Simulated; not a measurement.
**Formation energy of EuGe₂**

Level of theory: DFT, PBE, scalar-relativistic, collinear spin; plane waves to 420 eV with PAW datasets, 10×10×8 k-mesh, Gaussian smearing of 0.05 eV; PAW files: the program's generated set soft_2.

The chain of runs began from a structure of the Materials Project database, expanded in volume; all values here are this work's own. Such entries can be computed or ordered models and not known phases.

The structure is hexagonal, space group P6/mmm (No. 191). The conventional cell has a = 4.417 Å, b = 4.417 Å, c = 4.215 Å, α = 90.00°, β = 90.00°, γ = 120.00°. Eu (site symmetry 6/mmm) is surrounded by 12 Ge at 3.31 Å. Ge (site symmetry -6m2) has 3 Ge at 2.55 Å as nearest neighbours. (Neighbours are counted to 15 % beyond the shortest distance.)

The elements were computed in their standard states with the same datasets, cutoff and functional. The compound's run is ferromagnetic, with site spin moments Eu 6.73 μB. Absolute energies hang on the potentials; compare differences alone.

Energy of the relaxed cell (3 atoms, smearing extrapolated to zero): -17358.017 eV. Elements, in eV/atom: Eu -8766.469, Ge -4294.984.

**Question.** What is the formation energy?

**Answer.** [-17358.017 − (1 × -8766.469 + 2 × -4294.984)] / 3 = -0.53 eV/atom, or -51 kJ per mole of atoms.

The value is for 0 K, without zero-point energy. A negative value shows stability against the elements alone, not against other compounds or structures.

Without a U the 4f levels of Eu lie too near the Fermi level, so their share of the states there, and what hangs on it, is overstated. For elements this heavy, spin–orbit coupling would shift levels and gaps; it isn't included here. The run wasn't fully tested for a lower electronic state. Site moments are of spin, integrated over atomic spheres. The moments were started parallel, and the real magnetic order may be another.

Time and hardware: the run behind this (3 atoms in its input, 2 SCF iterations) took 68 s of wall time on 2 threads of Arm Neoverse V1, with a peak memory of 1 GiB. Launch command: `dft run input.yaml --threads 2 --pin off --max-ram 2662MiB --backend cpu --events-out ev --progress --plain --runs-dir out`. The host was shared, and the program was a development build.
